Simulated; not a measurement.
A run of the program:

The input input.yaml:

```yaml
crystal:
  lattice:
    - [3.7204640793, 0.0, 0.0]
    - [-1.8602320396, 3.2220164065, 0.0]
    - [0.0, 0.0, 7.1482664684]
  atoms:
    - { symbol: Te, position: [0.3333333333, 0.6666666667, 0.25436777] }
    - { symbol: Te, position: [0.6666666667, 0.3333333333, 0.74563223] }
    - { symbol: Nb, position: [0.0, 0.0, 0.0] }
hamiltonian:
  xc: r2scan
  pseudopotentials: { kind: paw }
kpoints:
  mp_grid: { grid: [8, 8, 4] }
scf:
  occupations: { method: fermi_dirac, width: 0.05 }
output:
  forces: true
  stress: true
  eigenvalues: true
relax:
  f_tol: 0.01
  max_steps: 40
  cell: { stress_tol: 0.05, p_target: 2.0 }
```

Potentials or basis: built-in PAW.

The run is started by

```bash
$ dft run input.yaml --threads 2 --pin off --max-ram 5632MiB --backend cpu --events-out ev --progress --plain --runs-dir out
```

Hardware: 2 threads of Intel(R) Xeon(R) 6975P-C (Granite Rapids) (shared host).

Question: Estimate the wall time of this run.

Answer: Wall time 31 s on 2 threads of Intel(R) Xeon(R) 6975P-C (Granite Rapids) (shared host), peak memory 0.69 GiB. Counts: scf iterations 49, plane waves 2041, k points 35, bands 27, ion steps 7.
